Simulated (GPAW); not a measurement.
Write an ASE script for GPAW 26.7.0 that does the following.

* Task: single point
* Functional: HSE06
* Potentials or basis: GPAW PAW data sets (gpaw-data 1.2.1)
* Cutoff: 450 eV
* Basis: pw
* k mesh: 6 × 6 × 6
* Occupations: fermi-dirac, width 0.05 eV
* Spin: no spin polarisation
* Maxiter: 60
* Ranks: 8

The system is CaS (Oldhamite).

```
CELL_PARAMETERS angstrom
0.00000 2.84300 2.84300
2.84300 0.00000 2.84300
2.84300 2.84300 0.00000
ATOMIC_POSITIONS crystal
Ca 0.00000 0.00000 0.00000
S 0.50000 0.50000 0.50000
```

The input as run:

run.py

```python
from ase import Atoms
from ase.dft.bandgap import bandgap
from ase.io import write
from ase.parallel import parprint
from gpaw import GPAW, PW

atoms = Atoms(['Ca', 'S'],
              cell=[[0.0, 2.843, 2.843],
                    [2.843, 0.0, 2.843],
                    [2.843, 2.843, 0.0]],
              scaled_positions=[[0.0, 0.0, 0.0],
                                [0.5, 0.5, 0.5]],
              pbc=True)

calc = GPAW(mode=PW(450),
            xc='HSE06',
            kpts={'size': (6, 6, 6), 'gamma': True},
            occupations={'name': 'fermi-dirac', 'width': 0.05},
            nbands=13,
            convergence={'density': 1e-05, 'energy': 1e-05},
            maxiter=60,
            txt='gpaw.txt')
atoms.calc = calc
energy = atoms.get_potential_energy()
forces = atoms.get_forces()
calc.write('gs.gpw')
write('result.traj', atoms)
parprint(f'Energy: {energy:.6f} eV')
parprint('Forces (eV/A):')
parprint(forces.round(4))
parprint('Fermi level:', round(calc.get_fermi_level(), 4), 'eV')
parprint(f'Gap: {bandgap(calc)[0]:.4f} eV, direct: {bandgap(calc, direct=True)[0]:.4f} eV')
```

Potentials or basis: GPAW PAW data sets (gpaw-data 1.2.1), pw.

Run with:

```sh
$ OMP_NUM_THREADS=1 mpirun -n 8 gpaw python run.py
```

It gave:

```yaml
Band_gap_on_the_k_mesh: 3.44 eV, indirect (least direct gap 4.35 eV)
```

Caveat: the PAW data sets were made with another functional, which shifts forces and pressure a little.

Run time: 14 min on 8 MPI ranks on Arm Neoverse V1, on a shared host, peak memory 0.22 GiB a rank.
